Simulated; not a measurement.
Predict the output of the script below (unnamed code through its Python package).

Input file `hotl3.extxyz`:
```text
4
Lattice="4.666 0.0 0.0 0.0 4.666 0.0 0.0 0.0 4.666" Properties=species:S:1:pos:R:3:initial_magmoms:R:1 pbc="T T T"
Ho    0.00000000    0.00000000    0.00000000  2.80
Tl    0.00000000    2.33300000    2.33300000  0.00
Tl    2.33300000    0.00000000    2.33300000  0.00
Tl    2.33300000    2.33300000    0.00000000  0.00
```

`hotl3.py`:
```python
"""Dry run for HoTl3: grids, bands and k-points."""

import dft

crystal = dft.Crystal.from_extxyz("hotl3.extxyz")

calculation = (
    crystal.calculation()
    .kpoints(7, 7, 7, center="gamma")
    .occupations("fermi_dirac")
    .pseudopotentials("paw")
    .functional("r2scan")
    .spin("collinear")
)
session = calculation.session()
print("features:", ", ".join(session.active_features))
print("SCF threshold (eV):", session.dr2_threshold)
planned = session.plan(dry_run=True)
told = planned.describe()
for name in ("ecut_ev", "ecutrho_ev", "n_bands", "nominal_top_band", "n_pw_range", "fft_dense", "fft_smooth", "n_sym_ops", "cell_volume_ang3"):
    print(f"{name:18s} {told[name]}")
print("irreducible k-points and weights")
for k, weight in zip(told.kpoints_frac, told.kweights):
    print(f"  {k[0]:8.4f} {k[1]:8.4f} {k[2]:8.4f}  {weight:.5f}")
```

```console
$ python hotl3.py
DeckWarning: basis.ecutwfc = 500 eV, auto-derived from the records' recommended cutoffs: set by Ho (their level for a meta-GGA)
DeckWarning: where an SCF of this run starts from atoms to list the orders of its open shells, Ho (site 0, from 0) starts with 3.52 μB on its 4f shell, in the place of the 2.80 μB that the deck gives [...]
features: FinerXcGrid, AnyPaw, Paw, Mgga, R2scan, FractionalOccupations, CollinearSpin
SCF threshold (eV): 1e-07
ecut_ev            500.0
ecutrho_ev         2000.0
n_bands            38
nominal_top_band   30
n_pw_range         [2539, 2602]
fft_dense          [36, 36, 36]
fft_smooth         [36, 36, 36]
n_sym_ops          48
cell_volume_ang3   101.58608029600002
irreducible k-points and weights
    0.0000   0.0000   0.0000  0.00292
    0.0000   0.0000   0.1429  0.01749
    0.0000   0.0000   0.2857  0.01749
    0.0000   0.0000   0.4286  0.01749
    0.0000   0.1429   0.1429  0.03499
    0.0000   0.1429   0.2857  0.06997
    0.0000   0.1429   0.4286  0.06997
    0.0000   0.2857   0.2857  0.03499
    0.0000   0.2857   0.4286  0.06997
    0.0000   0.4286   0.4286  0.03499
    0.1429   0.1429   0.1429  0.02332
    0.1429   0.1429   0.2857  0.06997
    0.1429   0.1429   0.4286  0.06997
    0.1429   0.2857   0.2857  0.06997
    0.1429   0.2857   0.4286  0.13994
    0.1429   0.4286   0.4286  0.06997
    0.2857   0.2857   0.2857  0.02332
    0.2857   0.2857   0.4286  0.06997
    0.2857   0.4286   0.4286  0.06997
    0.4286   0.4286   0.4286  0.02332
```
(Warnings from the package without file and line, shortened.)

The run behind this (4 atoms in its input) took 1.1 s on one thread of Arm Neoverse V1. The host was shared with other jobs. The program was a development build.
